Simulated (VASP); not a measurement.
# Rh (Fm-3m) in VASP: notebook, part 2 of 2

VASP 6.6.1. Earlier steps stand in the parts before.

### 3 Optical spectrum, TPSS+D3(BJ)

File INCAR:

```
SYSTEM = Rh
  ALGO = Normal
  CSHIFT = 0.05
  EDIFF = 1E-6
  ENCUT = 600
  ISIF = 2
  ISMEAR = 0
  IVDW = 12
  LASPH = .TRUE.
  LCHARG = .FALSE.
  LMIXTAU = .TRUE.
  LOPTICS = .TRUE.
  LREAL = .FALSE.
  LWAVE = .FALSE.
  METAGGA = TPSS
  NBANDS = 56
  NEDOS = 2000
  NELM = 60
  PREC = Accurate
  SIGMA = 0.05
```

File KPOINTS:

```
k-points
0
Monkhorst
  12 12 12
  0 0 0
```

File POSCAR:

```
Rh
1.0
    0.0000000000      1.8978500000      1.8978500000
    1.8978500000      0.0000000000      1.8978500000
    1.8978500000      1.8978500000      0.0000000000
Rh
1
Direct
    0.0000000000      0.0000000000      0.0000000000
```

Potentials or basis: VASP PAW PBE potentials, release 64 (Rh_sv_GW).

Command:

```console
cat potpaw_PBE.64/Rh_sv_GW/POTCAR > POTCAR
mpirun -np 1 vasp_std > vasp.out
```

OUTCAR:

```text
SYSTEM = Rh
   EDIFF = 1E-6
   ENCUT = 600
   ISIF = 2
   ISMEAR = 0
   IVDW = 12
   LASPH = .TRUE.
   LREAL = .FALSE.
   METAGGA = TPSS
   NELM = 60
   PREC = Accurate
 IVDW          = 12

 ion  position               nearest neighbor table
   1  0.000  0.000  0.000-

  LATTYP: Found a face centered cubic cell.
 ALAT       =     3.7957000000

  Lattice vectors:

 A1 = (   0.0000000000,   1.8978500000,   1.8978500000)
 A2 = (   1.8978500000,   0.0000000000,   1.8978500000)
 A3 = (   1.8978500000,   1.8978500000,   0.0000000000)

Analysis of symmetry for initial positions (statically):
=====================================================================
 Subroutine PRICEL returns:
 Original cell was already a primitive cell.

 Routine SETGRP: Setting up the symmetry group for a
 face centered cubic supercell.

 Subroutine GETGRP returns: Found 48 space group operations
 (whereof 48 operations were pure point group operations)
 out of a pool of 48 trial point group operations.

The static configuration has the point symmetry O_h .
[... 1140 lines left out ...]

 POSITION                                       TOTAL-FORCE (eV/Angst)
 -----------------------------------------------------------------------------------
      0.00000      0.00000      0.00000        -0.000000      0.000000      0.000000
 -----------------------------------------------------------------------------------
    total drift:                               -0.000000      0.000000     -0.000000

  FREE ENERGIE OF THE ION-ELECTRON SYSTEM (eV)
  ---------------------------------------------------
  free  energy   TOTEN  =       -15.9123009891 eV

  energy  without entropy=      -15.9105100669  energy(sigma->0) =      -15.91140553

 electrical conductivity sigma (Mega S m-1) (frequency dependency in vasprun.xml)
  --------------------------------------------------------------------------------------
       0.256      -0.000      -0.000
      -0.000       0.256      -0.000
       0.000       0.000       0.256

  frequency dependent IMAGINARY DIELECTRIC FUNCTION (independent particle, no local field effects) density-density
     E(ev)      X         Y         Z        XY        YZ        ZX
  --------------------------------------------------------------------------------------------------------------
     0.00000    -0.00000    -0.00000    -0.00000     0.00000     0.00000    -0.00000
     2.39011    19.24090    19.24090    19.24090     0.00000     0.00000     0.00000
     4.78022     3.01702     3.01702     3.01702     0.00000     0.00000     0.00000
     7.17033     1.04665     1.04665     1.04665     0.00000     0.00000    -0.00000
     9.56044     0.62238     0.62238     0.62238     0.00000    -0.00000     0.00000
    11.95055     3.66631     3.66631     3.66631     0.00000    -0.00000     0.00000
[... 92 lines left out ...]
   234.23087     0.00000     0.00000     0.00000     0.00000     0.00000    -0.00000
   236.62098     0.00000     0.00000     0.00000     0.00000     0.00000    -0.00000

  frequency dependent      REAL DIELECTRIC FUNCTION (independent particle, no local field effects) density-density
     E(ev)        X           Y           Z          XY          YZ          ZX
  --------------------------------------------------------------------------------------------------------------
     0.00000   396.86631   396.86631   396.86631     0.00000     0.00000    -0.00000
     2.39011    -9.29331    -9.29331    -9.29331     0.00000     0.00000     0.00000
     4.78022    -2.30170    -2.30170    -2.30170     0.00000     0.00000     0.00000
     7.17033     0.09772     0.09772     0.09772    -0.00000     0.00000     0.00000
     9.56044     2.66288     2.66288     2.66288    -0.00000     0.00000     0.00000
    11.95055     1.81903     1.81903     1.81903    -0.00000    -0.00000     0.00000
[... 92 lines left out ...]
   234.23087     0.97349     0.97349     0.97349     0.00000    -0.00000     0.00000
   236.62098     0.97405     0.97405     0.97405     0.00000    -0.00000     0.00000

  frequency dependent IMAGINARY DIELECTRIC FUNCTION (independent particle, no local field effects) current-current
     E(ev)      X         Y         Z        XY        YZ        ZX
  --------------------------------------------------------------------------------------------------------------
     0.00000   751.24825   751.24825   751.24825     0.00000     0.00000    -0.00000
     2.39011    18.95300    18.95300    18.95300     0.00000    -0.00000    -0.00000
     4.78022     3.03668     3.03668     3.03668    -0.00000     0.00000    -0.00000
     7.17033     1.04924     1.04924     1.04924     0.00000     0.00000     0.00000
     9.56044     0.62764     0.62764     0.62764    -0.00000    -0.00000    -0.00000
    11.95055     3.66377     3.66377     3.66377     0.00000    -0.00000    -0.00000
[... 92 lines left out ...]
   234.23087    -0.00000    -0.00000    -0.00000     0.00000    -0.00000    -0.00000
   236.62098    -0.00000    -0.00000    -0.00000     0.00000    -0.00000    -0.00000

  frequency dependent      REAL DIELECTRIC FUNCTION (independent particle, no local field effects) current-current
     E(ev)        X           Y           Z          XY          YZ          ZX
  --------------------------------------------------------------------------------------------------------------
     0.00000  -148.13093  -148.13093  -148.13093    -0.00000    -0.00000     0.00000
     2.39011   -10.20023   -10.20023   -10.20023     0.00000    -0.00000     0.00000
     4.78022    -2.36372    -2.36372    -2.36372    -0.00000    -0.00000     0.00000
     7.17033     0.08864     0.08864     0.08864     0.00000    -0.00000     0.00000
     9.56044     2.65653     2.65653     2.65653     0.00000    -0.00000     0.00000
    11.95055     1.78718     1.78718     1.78718    -0.00000    -0.00000     0.00000
[... 92 lines left out ...]
   234.23087     0.97349     0.97349     0.97349    -0.00000    -0.00000     0.00000
   236.62098     0.97406     0.97406     0.97406    -0.00000    -0.00000     0.00000
```

OSZICAR:

```text
N       E                     dE             d eps       ncg     rms          rms(c)
DAV:   1     0.478162389326E+03    0.47816E+03   -0.18071E+04 20568   0.276E+03
DAV:   2     0.174928810817E+03   -0.30323E+03   -0.22243E+03 25568   0.202E+02
DAV:   3     0.146667533560E+03   -0.28261E+02   -0.26387E+02 39840   0.871E+01
DAV:   4     0.146306075340E+03   -0.36146E+00   -0.35900E+00 25152   0.794E+00
DAV:   5     0.146265244032E+03   -0.40831E-01   -0.40752E-01 37664   0.418E+00    0.426E+01
DAV:   6    -0.166175306157E+02   -0.16288E+03   -0.50101E+02 28752   0.193E+02    0.412E+01
DAV:   7    -0.165725402762E+02    0.44990E-01   -0.67733E+01 24696   0.414E+01    0.206E+01
DAV:   8    -0.148566899538E+02    0.17159E+01   -0.12882E+00 30920   0.119E+01    0.234E+01
DAV:   9    -0.149422042943E+02   -0.85514E-01   -0.23517E-01 32616   0.586E+00    0.307E+01
DAV:  10    -0.146166029813E+02    0.32560E+00   -0.10183E+00 29512   0.130E+01    0.278E+00
DAV:  11    -0.149600695717E+02   -0.34347E+00   -0.20049E-01 30872   0.411E+00    0.135E+00
DAV:  12    -0.149629874834E+02   -0.29179E-02   -0.33933E-03 31424   0.621E-01    0.605E-01
DAV:  13    -0.149637251003E+02   -0.73762E-03   -0.96050E-04 25520   0.148E-01    0.457E-01
DAV:  14    -0.149648321187E+02   -0.11070E-02   -0.49533E-04 31864   0.259E-01    0.244E-01
DAV:  15    -0.149650686859E+02   -0.23657E-03   -0.95160E-05 22840   0.387E-02    0.644E-02
DAV:  16    -0.149650548776E+02    0.13808E-04   -0.56158E-06 31328   0.243E-02    0.313E-02
DAV:  17    -0.149650510547E+02    0.38230E-05   -0.40378E-06 31376   0.156E-02    0.188E-02
DAV:  18    -0.149650511143E+02   -0.59620E-07   -0.49859E-07 22904   0.374E-03
   1 F= -.15912301E+02 E0= -.15911406E+02  d E =-.179092E-02
 imaginary and real dielectric function
```

stdout:

```text
POSCAR found type information on POSCAR Rh
 POSCAR found :  1 types and       1 ions
 scaLAPACK will be used
 -----------------------------------------------------------------------------
|                                                                             |
|                                                                             |
|     You enforced a specific xc type in the INCAR file but a different       |
|     I HOPE YOU KNOW WHAT YOU ARE DOING!                                     |
|                                                                             |
 -----------------------------------------------------------------------------

 LDA part: xc-table for (None), standard interpolation
 POSCAR, INCAR and KPOINTS ok, starting setup
 FFT: planning ... GRIDC
 FFT: planning ... GRID_SOFT
 FFT: planning ... GRID
 WAVECAR not read
 entering main loop
 optical routines
 imaginary and real dielectric function
 direction            1
 direction            2
 direction            3
```

Results:

```
Free energy                : -15.9123 eV
Pressure                   : -10.7 GPa
Dispersion energy per atom : -0.947 eV
```

Dielectric function (mean over the directions given):
| energy (eV) | real part | imaginary part |
| --- | --- | --- |
| 0.36 | -22.27 | 60.87 |
| 0.96 | -16.65 | 48.35 |
| 1.67 | -1.34 | 37.03 |
| 2.27 | -9.00 | 20.43 |
| 2.99 | -7.69 | 16.84 |
| 3.70 | -8.57 | 8.86 |
| 4.30 | -4.32 | 4.34 |
| 5.02 | -2.86 | 4.05 |
| 5.74 | -1.18 | 2.59 |
| 6.33 | -0.72 | 1.81 |
| 7.05 | -0.55 | 0.88 |
| 7.77 | 0.14 | 2.00 |
| 8.37 | 1.11 | 0.89 |
| 9.08 | 1.01 | 1.77 |
| 9.80 | 2.46 | 1.65 |
| 10.40 | 2.23 | 1.16 |
| 11.11 | 1.88 | 1.97 |
| 11.83 | 2.17 | 2.30 |
| 12.43 | 1.79 | 3.12 |
| 13.15 | 2.06 | 2.35 |
| 13.86 | 1.87 | 2.36 |
| 14.46 | 1.59 | 1.83 |
| 15.18 | 1.85 | 1.87 |
| 15.89 | 1.71 | 2.29 |
| 16.49 | 2.23 | 2.64 |
| 17.21 | 2.01 | 1.82 |
| 17.93 | 2.33 | 3.35 |
| 18.52 | 3.14 | 3.60 |
| 19.24 | 1.45 | 3.66 |
| 19.96 | 0.60 | 4.88 |

Caveat: spectra need much finer meshes, so this one isn't converged; independent-particle spectra lack excitons; the intraband (Drude) part of a metal's response may be missing; the PAW data sets were made with another functional, which shifts forces and pressure a little; pairwise dispersion overbinds metals, which lowers pressure and volume.

### 4 Band structure, SCAN

File INCAR:

```
SYSTEM = Rh
PREC = Accurate
ENCUT = 520
EDIFF = 1E-7
ISMEAR = 0
SIGMA = 0.1
LREAL = Auto
LASPH = .TRUE.
NELM = 80
ALGO = Normal
ISIF = 2
LWAVE = .FALSE.
LCHARG = .FALSE.
LMAXMIX = 4
METAGGA = SCAN
LMIXTAU = .TRUE.
NELMIN = 8
```

File KPOINTS:

```
Automatic mesh
0
G
  12 12 12
  0 0 0
```

POSCAR is that of step 3.

File KPOINTS_OPT:

```
path GXWKGLUWLK,UX
10
line-mode
reciprocal
 0.0000000000  0.0000000000  0.0000000000  G
 0.5000000000  0.0000000000  0.5000000000  X

 0.5000000000  0.0000000000  0.5000000000  X
 0.5000000000  0.2500000000  0.7500000000  W

 0.5000000000  0.2500000000  0.7500000000  W
 0.3750000000  0.3750000000  0.7500000000  K

 0.3750000000  0.3750000000  0.7500000000  K
 0.0000000000  0.0000000000  0.0000000000  G

 0.0000000000  0.0000000000  0.0000000000  G
 0.5000000000  0.5000000000  0.5000000000  L

 0.5000000000  0.5000000000  0.5000000000  L
 0.6250000000  0.2500000000  0.6250000000  U

 0.6250000000  0.2500000000  0.6250000000  U
 0.5000000000  0.2500000000  0.7500000000  W

 0.5000000000  0.2500000000  0.7500000000  W
 0.5000000000  0.5000000000  0.5000000000  L

 0.5000000000  0.5000000000  0.5000000000  L
 0.3750000000  0.3750000000  0.7500000000  K

 0.6250000000  0.2500000000  0.6250000000  U
 0.5000000000  0.0000000000  0.5000000000  X
```

Potentials or basis: VASP PAW PBE potentials, release 54 (Rh_pv).

Command:

```console
cat potpaw_PBE.54/Rh_pv/POTCAR > POTCAR
mpirun -np 1 vasp_std > vasp.out
```

The run converged. Its results:

```yaml
Free_energy: -33.7636 eV
Pressure: -2.9 GPa
Band_gap_along_the_path: none (metal or under the smearing width)
```

Levels at the corners of the path, in eV from the Fermi level:
```csv
point,band 3,band 4,band 5,band 6,band 7,band 8,band 9,band 10,band 11
Γ,-47.97,-8.44,-3.26,-3.26,-3.26,-1.11,-1.11,16.65,20.83
X,-48.26,-6.66,-6.31,0.50,1.05,1.05,3.26,12.86,13.86
X,-48.26,-6.66,-6.31,0.50,1.05,1.05,3.26,12.86,13.86
W,-48.27,-5.30,-4.05,-4.05,-1.33,1.05,9.99,9.99,11.75
W,-48.27,-5.30,-4.05,-4.05,-1.33,1.05,9.99,9.99,11.75
K,-48.20,-5.83,-5.05,-2.22,-0.79,0.40,8.15,8.97,12.62
K,-48.20,-5.83,-5.05,-2.22,-0.79,0.40,8.15,8.97,12.62
Γ,-47.97,-8.44,-3.26,-3.26,-3.26,-1.11,-1.11,16.65,20.83
Γ,-47.97,-8.44,-3.26,-3.26,-3.26,-1.11,-1.11,16.65,20.83
L,-48.08,-6.50,-3.36,-3.36,0.58,0.58,0.72,9.04,16.23
L,-48.08,-6.50,-3.36,-3.36,0.58,0.58,0.72,9.04,16.23
U,-48.20,-5.83,-5.05,-2.22,-0.79,0.40,8.15,8.97,12.62
U,-48.20,-5.83,-5.05,-2.22,-0.79,0.40,8.15,8.97,12.62
W,-48.27,-5.30,-4.05,-4.05,-1.33,1.05,9.99,9.99,11.75
W,-48.27,-5.30,-4.05,-4.05,-1.33,1.05,9.99,9.99,11.75
L,-48.08,-6.50,-3.36,-3.36,0.58,0.58,0.72,9.04,16.23
L,-48.08,-6.50,-3.36,-3.36,0.58,0.58,0.72,9.04,16.23
K,-48.20,-5.83,-5.05,-2.22,-0.79,0.40,8.15,8.97,12.62
U,-48.20,-5.83,-5.05,-2.22,-0.79,0.40,8.15,8.97,12.62
X,-48.26,-6.66,-6.31,0.50,1.05,1.05,3.26,12.86,13.86
```

Caveat: the PAW data sets were made with another functional, which shifts forces and pressure a little.

### 5 Band structure, TB-mBJ (cell strained at random at fixed volume)

File POSCAR:

```
Rh
1.0
    0.0052070000      1.9059030000      1.8868560000
    1.9295960000      0.0116810000      1.8803830000
    1.9245040000      1.8943380000      0.0167730000
Rh
1
Cartesian
    0.0000000000      0.0000000000      0.0000000000
```

File INCAR.step1:

```
SYSTEM = Rh
ALGO = Normal
EDIFF = 1E-5
ENCUT = 520
GGA = PE
ISIF = 2
ISMEAR = -1
LASPH = .True.
LCHARG = .False.
LMAXMIX = 4
LREAL = .False.
LWAVE = .True.
NELM = 100
PREC = Accurate
SIGMA = 0.1
```

File INCAR.step2:

```
SYSTEM = Rh
ALGO = Normal
EDIFF = 1E-6
ENCUT = 520
ISIF = 2
ISMEAR = -1
ISTART = 1
LASPH = .True.
LCHARG = .False.
LMAXMIX = 4
LREAL = .False.
LWAVE = .False.
METAGGA = MBJ
NELM = 100
PREC = Accurate
SIGMA = 0.1
```

File KPOINTS:

```
k-points
0
Gamma
  12 12 12
  0 0 0
```

File KPOINTS_OPT:

```
path XGY,LGZ,NGM,RG
10
line-mode
reciprocal
 0.0000000000 -0.5000000000  0.0000000000  X
 0.0000000000  0.0000000000  0.0000000000  G

 0.0000000000  0.0000000000  0.0000000000  G
 0.5000000000  0.5000000000  0.5000000000  Y

 0.5000000000  0.0000000000  0.5000000000  L
 0.0000000000  0.0000000000  0.0000000000  G

 0.0000000000  0.0000000000  0.0000000000  G
-0.5000000000  0.0000000000  0.0000000000  Z

-0.5000000000 -0.5000000000  0.0000000000  N
 0.0000000000  0.0000000000  0.0000000000  G

 0.0000000000  0.0000000000  0.0000000000  G
 0.0000000000  0.5000000000  0.5000000000  M

 0.0000000000  0.0000000000  0.5000000000  R
 0.0000000000  0.0000000000  0.0000000000  G
```

Potentials or basis: VASP PAW PBE potentials, release 64 (Rh_pv).

Command:

```console
cat potpaw_PBE.64/Rh_pv/POTCAR > POTCAR
cp INCAR.step1 INCAR
mpirun -np 1 vasp_std > vasp.out
cp INCAR.step2 INCAR
mpirun -np 1 vasp_std > vasp.out
```

Results (log left out):

```yaml
Band_gap_along_the_path: none (metal or under the smearing width)
```

Levels at the corners of the path, in eV from the Fermi level:
| point | band 6 | band 7 | band 8 | band 9 | band 10 | band 11 |
| --- | --- | --- | --- | --- | --- | --- |
| X | -3.07 | 0.45 | 0.64 | 1.41 | 9.14 | 11.66 |
| Γ | -2.98 | -2.80 | -1.26 | -0.98 | 11.65 | 15.47 |
| Γ | -2.98 | -2.80 | -1.26 | -0.98 | 11.65 | 15.47 |
| Y | -2.95 | 0.49 | 0.55 | 1.28 | 8.95 | 11.66 |
| L | 0.37 | 0.91 | 1.17 | 3.94 | 11.61 | 12.76 |
| Γ | -2.98 | -2.80 | -1.26 | -0.98 | 11.65 | 15.47 |
| Γ | -2.98 | -2.80 | -1.26 | -0.98 | 11.65 | 15.47 |
| Z | -2.95 | 0.49 | 0.57 | 1.33 | 9.03 | 11.66 |
| N | 0.36 | 0.97 | 1.13 | 4.16 | 11.62 | 13.04 |
| Γ | -2.98 | -2.80 | -1.26 | -0.98 | 11.65 | 15.47 |
| Γ | -2.98 | -2.80 | -1.26 | -0.98 | 11.65 | 15.47 |
| M | 0.39 | 0.98 | 1.07 | 3.61 | 11.59 | 12.35 |
| R | -3.10 | 0.47 | 0.66 | 1.46 | 9.22 | 11.66 |
| Γ | -2.98 | -2.80 | -1.26 | -0.98 | 11.65 | 15.47 |

Caveat: the PAW data sets were made with another functional, which shifts forces and pressure a little.

### 6 Overview

| task | level | potentials or basis | U | cell | cutoff (eV) | smearing | monkhorst-Pack mesh | other keys | pressure (GPa) |
| --- | --- | --- | --- | --- | --- | --- | --- | --- | --- |
| equation of state | PBE+U | VASP PAW PBE potentials, release 64 (Rh) | Rh d U = 4.5 eV | as given | 500 | methfessel-paxton 0.2 eV | - | - | - |
| optical spectrum | TPSS+D3(BJ) | VASP PAW PBE potentials, release 64 (Rh_sv_GW) | - | as given | 600 | gaussian 0.05 eV | yes | shifted = yes | -10.7 |
| band structure | SCAN | VASP PAW PBE potentials, release 54 (Rh_pv) | - | as given | 520 | gaussian 0.1 eV | - | NELMIN = 8; LREAL = Auto | -2.9 |
| band structure | TB-mBJ | VASP PAW PBE potentials, release 64 (Rh_pv) | - | cell strained at random at fixed volume | 520 | fermi-dirac 0.1 eV | - | - | - |

Alike in all rows: no spin polarisation; k mesh 12 × 12 × 12.

Caveats: the PAW data sets were made with another functional, which shifts forces and pressure a little (some runs); the U is typed as a test and isn't derived for this compound (some runs); spectra need much finer meshes, so this one isn't converged (some runs); independent-particle spectra lack excitons (some runs); the intraband (Drude) part of a metal's response may be missing (some runs); pairwise dispersion overbinds metals, which lowers pressure and volume (some runs).

Absolute energies hang on the potentials; compare differences alone.

### 7 How close it comes

Step 2. Against the measured bulk modulus of Rh, 264 GPa (quoted in “Thermal equation of state of rhodium characterized by XRD in a resistively heated diamond anvil cell”, 2024, pmc:11535440), the calculated 255 GPa is off by -3.4 %. The fit is for a static lattice scaled at fixed shape and fixed fractional positions.
